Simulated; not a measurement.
Crystal: TiMo.

```xyz
2
Lattice="1.5936 -2.3604 0.0000 1.5936 2.3604 0.0000 0.0000 0.0000 4.2507" Properties=species:S:1:pos:R:3 pbc="T T T"
Mo    0.0000    0.0000    0.0000
Ti    1.5936    0.0000    2.1254
```

The cell comes from a database or a generator and needn't be the stable form of this composition.

Program: an electronic-structure code. Alike in all runs: task band structure; level PBEsol; no spin polarisation; cell as given; smearing fermi-dirac 0.05 eV. Hardware: 2 threads of Arm Neoverse V2, with other jobs on the host.

**Question.** Order these runs on this cell by their wall time, lowest first.
A. potentials or basis built-in PAW; k mesh 10 × 10 × 6; cutoff (eV) 420; mesh quality not flagged
B. potentials or basis built-in PAW; k mesh 6 × 6 × 4; cutoff (eV) 420; mesh quality coarse
C. potentials or basis built-in PAW earlier set; k mesh 10 × 10 × 6; cutoff (eV) 740; mesh quality not flagged
D. potentials or basis JTH PAW; k mesh 10 × 10 × 6; cutoff (eV) 1800; mesh quality not flagged

**Answer.** B (1.8 s), A (4 s), C (9.1 s), D (26 s).

Caveats: some runs use coarse meshes.

Not every run made on this cell is shown here.
